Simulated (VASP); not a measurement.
# Mg7Ge8N16 (a cell with a defect) in VASP: further runs, part 2 of 3

VASP 6.6.1. Earlier steps stand in the parts before.

### Step 4. Single point, PBEsol

The input, INCAR:

```
SYSTEM = Mg7Ge8N16
PREC = Accurate
ENCUT = 520
EDIFF = 1E-7
ISMEAR = -1
SIGMA = 0.05
LREAL = Auto
LASPH = .TRUE.
NELM = 80
ALGO = Normal
ISIF = 2
LWAVE = .FALSE.
LCHARG = .FALSE.
GGA = PS
NELECT = 208.0
NBANDS = 124
```

The input, KPOINTS:

```
regular mesh
0
G
  1 1 1
  0 0 0
```

The input, POSCAR:

```
Mg7Ge8N16
1.0
    0.0000000000      6.7411080000      5.2779270000
    5.6110150000      0.0000000000      5.2779270000
    5.6110150000      6.7411080000      0.0000000000
Mg Ge N
7 8 16
Direct
    0.6657805866      0.3520811610      0.2307189206
    0.9487010686      0.4609243393      0.4699232881
    0.1101710291      0.3863117757      0.0236497019
    0.7651794620      0.1753413144      0.8762865996
    0.1471245630      0.8280689173      0.7409341953
    0.4986898323      0.0070011331      0.9148463401
    0.2929471488      0.6839704933      0.3338489209
   -0.0094256047      0.9580556256      0.1414958816
    0.1971354362      0.2193159471      0.6731072598
    0.3394284221      0.1201459525      0.2896373042
    0.9103487250      0.0959175610      0.4733555563
    0.5308183542      0.4922348256      0.5906886740
    0.7122353631      0.8002713464      0.1705868673
    0.8527255774      0.6202959327      0.7696486673
    0.3705547764      0.6211035016      0.9728148893
    0.2606180863      0.0670105452      0.5401701521
    0.3337647188      0.5490440052      0.8274983851
    0.1545279502      0.7139001277      0.1895549513
    0.4547554696      0.9152900047      0.1864892634
    0.1019200267      0.2478006117      0.2993196508
    0.1994366965      0.1087335378      0.9280485774
    0.3749220233      0.4312657091      0.5014175933
    0.5009179072      0.3209009622      0.1184313155
    0.8291374983      0.5829509978      0.0368477374
    0.8096236734      0.0554318683      0.3364045463
    0.6840236233      0.2370198091      0.6627282757
    0.9459341564      0.3717043786      0.7049813904
    0.6003147421      0.7387147671      0.8239615045
    0.7091439605      0.6541185477      0.4317812405
    0.9410847435      0.9160459064      0.9762855167
    0.0114164870      0.8209557682      0.5696304269
```

Command:

```console
$ cat potpaw_PBE.64/Mg/POTCAR potpaw_PBE.64/Ge_d/POTCAR potpaw_PBE.64/N/POTCAR > POTCAR
$ mpirun -np 1 vasp_gam > vasp.out
```

Wall time 1.7 min (1 thread of AMD EPYC 9R45 (Zen 5), shared host); peak memory 0.53 GiB.

Results (log left out):

* Free energy: -187.8489 eV
* Largest force: 4.625 eV/Å
* Band gap on the k mesh: 1.20 eV, direct

Forces on the atoms (eV/Å):
```
Mg  -0.079 -0.579 -1.646
Mg  -2.018 -3.438  1.659
Mg  -0.304 -0.402 -0.881
Mg   1.727 -0.564  0.399
Mg  -1.893 -0.515 -0.956
Mg  -1.846 -2.754 -0.654
Mg   1.170 -0.878 -0.346
Ge  -3.184  0.464  2.413
Ge   2.595  2.536  2.869
Ge   1.845 -0.790  3.352
Ge  -1.576 -1.807 -2.690
Ge  -1.261 -0.642 -2.138
Ge  -2.960  2.029 -1.987
Ge   1.700  0.686  0.033
Ge  -1.083  3.791  0.924
N   -0.503  1.726 -1.346
N    0.955 -1.357 -0.363
N   -0.841  0.999 -0.770
N   -1.294  1.996  0.292
N    0.598 -1.734 -0.183
N    0.309 -1.245  1.331
N   -0.223  1.853  0.750
N   -0.819 -0.458  0.213
N   -0.780  0.141 -0.203
N    3.788  0.170  0.966
N   -0.735  1.475 -0.697
N    2.582  2.508  1.084
N    1.644 -1.003 -1.263
N   -1.137 -2.762  0.794
N    3.244 -0.937 -1.332
N    0.382  1.491  0.376
```

Levels at points of the mesh, in eV from the valence-band top:
```csv
k point,band 102,band 103,band 104,band 105,band 106,band 107
"(0.00, 0.00, 0.00)",-0.37,-0.28,0.00,1.20,2.75,3.12
```

Caveat: the cell carries a net charge on a neutralising background, which shifts energy and pressure; the cell is charged against a uniform background, so pressure and absolute levels hang on convention; the PAW data sets were made with another functional, which shifts forces and pressure a little.

### Step 5. Single point, PBEsol

The input, INCAR:

```
PREC = Accurate
ENCUT = 520
EDIFF = 1E-7
ISMEAR = -1
SIGMA = 0.05
LREAL = Auto
LASPH = T
NELM = 80
ALGO = Fast
ISIF = 2
LWAVE = F
LCHARG = F
GGA = PS
NELECT = 208.0
NBANDS = 124
```

The input, KPOINTS:

```
regular mesh
0
Gamma
  1 1 1
```

The input, POSCAR:

```
Mg7Ge8N16
1.0
    0.0000000000      6.7411080000      5.2779270000
    5.6110150000      0.0000000000      5.2779270000
    5.6110150000      6.7411080000      0.0000000000
Mg Ge N
7 8 16
Direct
    0.6317260117      0.3405307095      0.2274057512
    1.0054783727      0.4921740200      0.3696664848
    0.0952368293      0.3548451821      0.0466686260
    0.7561018538      0.2193000417      0.8758850540
    0.0842359411      0.8364096078      0.7889291232
    0.4674509806      0.0020894280      0.8607134695
    0.2793568844      0.7452499356      0.3720345485
    0.0315548521      0.9488869009      0.1226482848
    0.1968687327      0.2757031692      0.6864578659
    0.3306639388      0.1827573344      0.3021103767
    0.8777703873      0.0885938690      0.4862932058
    0.5079086149      0.4237639907      0.6271866840
    0.7318639262      0.7321199448      0.1507506232
    0.8215937159      0.6437543270      0.7840622089
    0.4244433071      0.5831113635      0.9705647539
    0.3181835584      0.0966383972      0.5396279467
    0.2848948364      0.5402776224      0.8542650762
    0.2303786375      0.7075464229      0.1593199106
    0.4808034244      0.9240473816      0.1704248306
    0.1162906413      0.2317247822      0.2896960303
    0.1854338514      0.1389738185      0.9241315198
    0.4027031554      0.4388962074      0.4712777985
    0.5494243965      0.3388789089      0.0679815254
    0.8315661196      0.5367362461      0.0133246609
    0.7810753273      0.1095394917      0.3371533081
    0.6442105163      0.2038876101      0.6878405353
    0.9616299186      0.4422545989      0.6698971241
    0.5799110471      0.7674550684      0.7907835034
    0.7124794591      0.5855680509      0.3899060835
    0.9261911442      0.9057781119      1.0122884055
   -0.0021472737      0.8469297044      0.5877483351
```

Command:

```console
$ cat potpaw_PBE.64/Mg/POTCAR potpaw_PBE.64/Ge_d/POTCAR potpaw_PBE.64/N/POTCAR > POTCAR
$ mpirun -np 1 vasp_gam > vasp.out
```

Wall time 2 min (1 thread of AMD EPYC 9R45 (Zen 5), shared host); peak memory 0.56 GiB.

Results (log left out):

```yaml
Free_energy: -186.3362 eV
Largest_force: 8.200 eV/Å
Band_gap_on_the_k_mesh: 0.92 eV, direct
```

Forces on the atoms (eV/Å):
```
Mg   1.436  1.162  0.446
Mg   2.028 -0.631 -0.362
Mg   0.388 -0.948 -0.594
Mg  -3.507  0.061  0.175
Mg  -5.439 -0.425  2.277
Mg   2.025  1.274 -0.049
Mg  -0.927 -0.319 -0.626
Ge   0.717 -0.547 -1.421
Ge  -2.226 -2.990  1.784
Ge  -3.925  2.498 -0.444
Ge  -0.014 -1.107  0.653
Ge   2.895 -6.313  4.358
Ge   2.583 -0.613 -0.663
Ge  -0.287 -1.075  1.837
Ge  -0.835 -2.996 -0.328
N   -0.024 -0.836 -1.737
N   -0.796  1.041  2.287
N    3.018 -0.610 -2.018
N   -0.183  0.444  0.954
N    1.755 -0.978 -1.086
N    0.282  0.027  0.460
N    2.643  1.636 -0.953
N    2.798 -1.253 -2.564
N    1.681  0.449  1.072
N   -3.441  2.856  1.080
N   -2.510  5.591 -0.526
N   -1.797  0.246 -1.549
N   -2.609  1.709 -0.106
N    0.070  1.831 -0.185
N    3.499 -0.415 -1.207
N    0.704  1.231 -0.965
```

Levels at points of the mesh, in eV from the valence-band top:
```tsv
k point	band 102	band 103	band 104	band 105	band 106	band 107
(0.00, 0.00, 0.00)	-0.58	-0.35	0.00	0.92	2.38	2.94
```

Caveat: the cell carries a net charge on a neutralising background, which shifts energy and pressure; the cell is charged against a uniform background, so pressure and absolute levels hang on convention; the PAW data sets were made with another functional, which shifts forces and pressure a little. As with any semilocal functional, this PBEsol gap is likely too small.

### Step 6. Single point, PBEsol

The input, INCAR:

```
SYSTEM = Mg7Ge8N16
PREC = Accurate ; ENCUT = 520
EDIFF = 1E-6 ; ISMEAR = -1
SIGMA = 0.05 ; LREAL = Auto
LASPH = .True. ; NELM = 100
ALGO = Fast ; ISIF = 2
LWAVE = .False. ; LCHARG = .False.
GGA = PS ; NELECT = 208.0
NBANDS = 124
```

The input, KPOINTS:

```
regular mesh
0
Gamma
  1 1 1
  0 0 0
```

The input, POSCAR:

```
Mg7Ge8N16
1.0
    0.0000000000      6.7411080000      5.2779270000
    5.6110150000      0.0000000000      5.2779270000
    5.6110150000      6.7411080000      0.0000000000
Mg Ge N
7 8 16
Direct
    0.6281386700      0.3434359652      0.2811925556
    0.9069007269      0.5618956395      0.4423433440
    0.0296016659      0.3691344288      0.0601461916
    0.7552820966      0.2039392037      0.8832615968
    0.2380482815      0.8045769765      0.6771870181
    0.4466728493     -0.0172428856      0.9290208794
    0.2073943890      0.7273854971      0.3570528799
    0.0463681822      0.9670221129      0.0554845103
    0.2053326969      0.2848976530      0.6220683772
    0.3328415408      0.1180930780      0.3023656091
    0.9136407309      0.0904656162      0.4985900181
    0.5287122943      0.4554619847      0.6258753491
    0.6979893383      0.7610115156      0.1818660208
    0.8522893938      0.6544953723      0.7839253056
    0.3974210981      0.5581813572      0.9985066930
    0.3269288695      0.0587528575      0.5288948319
    0.2816041859      0.5482860342      0.8549003768
    0.1505415728      0.7036195401      0.1630863946
    0.4503147830      0.8437349453      0.2269626023
    0.0903014192      0.2754671865      0.3357413025
    0.1987347838      0.1399587980      0.8847221198
    0.3896134274      0.4652866120      0.4904941158
    0.5266979755      0.2919188792      0.1122325979
    0.7925798772      0.5757793290      0.0381737615
    0.8693473276      0.1319927819      0.2854183282
    0.6518227619      0.1866693203      0.6917100816
    0.9550193633      0.4302404177      0.6887015206
    0.5824305353      0.7590999558      0.8286876370
    0.7176966548      0.5992029537      0.4072816128
    0.8986264747      0.8921144734      1.0118013066
    0.0379645021      0.8518166563      0.5810435304
```

Potentials or basis: VASP PAW PBE potentials, release 64 (Mg, Ge_d, N).

Command:

```console
$ cat potpaw_PBE.64/Mg/POTCAR potpaw_PBE.64/Ge_d/POTCAR potpaw_PBE.64/N/POTCAR > POTCAR
$ mpirun -np 1 vasp_gam > vasp.out
```

Wall time 95 s (1 thread of AMD EPYC 9R45 (Zen 5), shared host); peak memory 0.55 GiB.

It converged, with:

```yaml
Free_energy: -186.3083 eV
Largest_force: 5.751 eV/Å
Band_gap_on_the_k_mesh: 1.10 eV, direct
```

Forces in eV/Å, atoms in the order of the input:
```
Mg  -1.311 -0.812 -0.201
Mg  -1.740  4.722  2.783
Mg  -0.553  1.600  0.520
Mg  -1.580  0.213  0.175
Mg   0.979 -1.532 -0.631
Mg   0.681 -0.357  1.213
Mg  -0.885  1.692  0.578
Ge   2.119  0.289 -3.777
Ge  -0.683  4.307  1.202
Ge  -1.053 -0.308  1.266
Ge   0.510 -4.593  1.203
Ge  -0.833 -2.206 -2.663
Ge  -2.235  0.997 -0.733
Ge   1.274 -1.366 -0.847
Ge  -0.077 -0.751  1.003
N    1.485  0.258  0.350
N   -1.831  3.125  1.001
N    1.210  2.252  0.393
N    3.281 -2.886  1.812
N   -0.189 -0.577 -0.861
N    0.196 -0.932  2.529
N    0.369 -0.390 -1.841
N    1.845 -1.501 -0.142
N    0.045  1.596 -0.196
N   -1.326  1.103 -0.221
N    1.195  1.802  0.596
N    0.385 -1.573 -0.346
N   -2.795  0.483 -1.791
N    0.968 -4.693 -2.594
N    1.021 -1.525  3.172
N   -0.471  1.564 -2.953
```

Levels at points of the mesh, in eV from the valence-band top:
| k point | band 101 | band 102 | band 103 | band 104 | band 105 | band 106 | band 107 | band 108 |
| --- | --- | --- | --- | --- | --- | --- | --- | --- |
| (0.00, 0.00, 0.00) | -0.69 | -0.42 | -0.14 | 0.00 | 1.10 | 2.81 | 3.03 | 3.27 |

Caveat: the cell carries a net charge on a neutralising background, which shifts energy and pressure; the cell is charged against a uniform background, so pressure and absolute levels hang on convention; the PAW data sets were made with another functional, which shifts forces and pressure a little. Expect the measured gap to be larger: semilocal functionals such as PBEsol lack the derivative discontinuity.

(Continued in part 3 of 3.)
